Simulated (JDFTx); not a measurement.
# HgS under changes of volume

One of the cells (21.736 Å³/atom); the others are scaled copies at fixed shape and fractional positions:

```
Hg S
1.0
     0.00000    2.79076    2.79076
     2.79076    0.00000    2.79076
     2.79076    2.79076    0.00000
Hg S
1 1
Direct
  0.00000 0.00000 0.00000
  0.50000 0.50000 0.50000
```

Measurements of this composition are mostly on another form, of space group No. 152.

* Program: JDFTx 1.7.0 (patched build)
* Functional: PBEsol
* Potentials or basis: PseudoDojo-SR-PBEsol-0.4.1-standard
* Cutoff: 898 eV
* Density cutoff: 7184 eV
* k mesh: 8 × 8 × 8
* Occupations: fermi-dirac, width 0.05 eV
* Spin: no spin polarisation

```tsv
volume (Å³/atom)	energy over the lowest point (meV/atom)	pressure (GPa)
20.431	0.00	-0.9
20.866	4.60	-2.5
21.301	13.18	-3.8
21.736	25.23	-5.0
22.170	40.31	-6.1
22.605	58.05	-7.0
23.040	?	?
```

**Question.** What does the run at 23.040 Å³/atom give?

**Answer.** Energy over the lowest point 78.09 meV/atom; pressure -7.8 GPa.

Worked out: A Birch-Murnaghan fit of order 3 (a polynomial in V^(-2/3)) to the other rows has its minimum at 20.21 Å³/atom, just outside them, with B0 = V·E''(V) = 83 GPa and B' = 5.2. It gives 78.11 meV/atom at 23.040 Å³/atom, against the run's 78.09, and -dE/dV = -7.8 GPa, against -7.8.

Energies are extrapolated to zero smearing.

Run times: 6 timed runs behind this (PBEsol equation of state; inputs of 2 atoms) needed 70 to 75 s of wall time each (median 72 s), on one thread of Arm Neoverse V1. Launch command: `jdftx -c 1 -i HgS.in -o HgS.out`. The hosts were shared, so the times are rough.
